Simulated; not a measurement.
What moves the gap on the k mesh of CdTe?

```yaml
crystal:
  lattice:
    - [0.00000, 3.28211, 3.28211]
    - [3.28211, 0.00000, 3.28211]
    - [3.28211, 3.28211, 0.00000]
  atoms:
    - { symbol: Cd, position: [0.00000, 0.00000, 0.00000] }
    - { symbol: Te, position: [0.75000, 0.75000, 0.75000] }
```

Atoms are numbered in the order listed.

The cell is the one relaxed in the Materials Project (mp-406), not relaxed further here; entries there can be hypothetical.

Method: DFT, PBEsol, all-electron LAPW, scalar-relativistic.

Settings: a Γ-centred 7×7×7 k mesh, Fermi–Dirac smearing of 0.01 eV, basis error target 0.5 meV/atom, no spin polarisation.

Spin–orbit coupling is off unless a change turns it on.

Spin–orbit coupling changes the gaps of such heavy atoms strongly.

In this reference run the gap on the k mesh is 0.55 eV. Each change below is made alone, on the same k mesh, with fractional coordinates held unless an atom is moved; x, y and z are the Cartesian axes.

One change shifts the gap on the k mesh by -0.16 eV. Which?
A. functional r2scan
B. no relativity
C. volume scaled by 1.06
D. volume scaled by 0.9405
E. functional pbe
F. volume scaled by 0.98

C. The others give: no relativity, +1.13 eV; volume scaled by 0.98, +0.06 eV; functional pbe, +0.11 eV; functional r2scan, +0.61 eV; volume scaled by 0.9405, +0.18 eV.

Time and hardware: 7 timed runs behind this (inputs of 2 atoms) took 11 to 21 s of wall time each (median 16 s), on one thread of Intel Xeon Platinum 8488C (Sapphire Rapids), where recorded. Launch command of the longest: `dft run input.yaml --threads 1 --pin off --max-ram 2048MiB --backend cpu --events-out ev --progress --plain --runs-dir out`. Some hosts were shared with other jobs. The program was a development build.
